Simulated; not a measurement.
Wanted: the native input for a run.

```
Task                : single point
Functional          : PBE
Potentials or basis : built-in PAW
Cutoff              : 420 eV (not typed: the program's choice for these potentials)
k mesh              : 9 × 9 × 9
Occupations         : fermi-dirac, width 0.05 eV
Spin                : no spin polarisation
```

The system is ThGe2Rh2.

```xyz
5
Lattice="-2.1150 2.1150 5.0210 2.1150 -2.1150 5.0210 2.1150 2.1150 -5.0210" Properties=species:S:1:pos:R:3 pbc="T T T"
Th    0.0149    0.0046    0.0257
Rh    2.0725   -0.0296    2.4746
Rh    0.0127    2.1364    2.5041
Ge    0.0390    0.0279    6.2704
Ge    0.0055   -0.0021    3.7581
```

The cell isn't the ideal one: atoms moved at random, drawn with an rms of 0.05 Å.

The input as run:

input.yaml

```yaml
crystal:
  lattice:
    - [-2.115, 2.115, 5.021]
    - [2.115, -2.115, 5.021]
    - [2.115, 2.115, -5.021]
  atoms:
    - { symbol: Th, position: [0.003655, 0.00607, 0.004607] }
    - { symbol: Rh, position: [0.239434, 0.736386, 0.482961] }
    - { symbol: Rh, position: [0.75443, 0.252369, 0.50807] }
    - { symbol: Ge, position: [0.631011, 0.633648, 0.015816] }
    - { symbol: Ge, position: [0.373747, 0.375549, 0.000818] }
hamiltonian:
  xc: pbe
  pseudopotentials: { kind: paw }
kpoints:
  mp_grid: { grid: [9, 9, 9] }
scf:
  occupations: { method: fermi_dirac, width: 0.05 }
output:
  forces: true
  stress: true
  eigenvalues: true
```

Potentials or basis: built-in PAW.

Run with:

```bash
$ dft run input.yaml --threads 2 --pin off --max-ram 5120MiB --backend cpu --events-out ev --progress --plain --runs-dir out
```

It gave:

```
Pressure               : 5.1 GPa
Largest force          : 0.864 eV/Å
Band gap on the k mesh : none (metal or under the smearing width)
```

Caveat: spin-orbit coupling is left out, which moves the levels of the heavy elements; the cell's inner coordinates are idealised or old, which leaves forces on the atoms.

It took 63 s on 2 threads of Arm Neoverse V2, with other jobs on the host, peak memory 1.2 GiB.
